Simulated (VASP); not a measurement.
Runs of VASP 6.6.1 on Cs3Sb. It takes space group Fm-3m (No. 225, cubic). The conventional cell has a = 9.246 Å, b = 9.246 Å, c = 9.246 Å, α = 90.00°, β = 90.00°, γ = 90.00°. Around Cs (site symmetry -43m) lie 4 Sb at 4.00 Å and 4 Cs at 4.00 Å. Around Cs (site symmetry m-3m) lie 8 Cs at 4.00 Å. Around Sb (site symmetry m-3m) lie 8 Cs at 4.00 Å. The cell comes from a database or a generator and needn't be the stable form of this composition.

| cell | gap on the mesh (eV) | pressure (GPa) |
| --- | --- | --- |
| Fm-3m, 49.39 Å³/atom | 1.33 | -0.4 |
| Fm-3m, 51.37 Å³/atom | 1.18 | -0.8 |
| Fm-3m, 47.42 Å³/atom | (a) | (c) |
| Fm-3m, 48.41 Å³/atom | 1.42 | (b) |

Alike in all rows: task single point; level r2SCAN+D3(BJ); potentials or basis VASP PAW PBE potentials, release 64 (Cs_sv, Sb); no spin polarisation; k mesh 3 × 3 × 3; cutoff (eV) 520; smearing gaussian 0.01 eV.

**Question.** Fill in the values left out.

**Answer.** (a) 1.48; (b) -0.2; (c) 0.1.

Caveats: the PAW data sets were made with another functional, which shifts forces and pressure a little; spin-orbit coupling is left out, which moves the levels of the heavy elements; an odd mesh through Γ misses points on the zone boundary, where band edges often lie.

A k mesh can miss the band edges, and the runs leave out spin-orbit coupling on Cs, Sb.

Cost: 4 timed runs behind this (r2SCAN+D3(BJ) single point; inputs of 4 atoms) took 60 to 94 s of wall time each, on one MPI rank of Intel Xeon Platinum 8488C (Sapphire Rapids). Launch command: `mpirun -np 1 vasp_std > vasp.out`. The hosts were shared with other jobs.
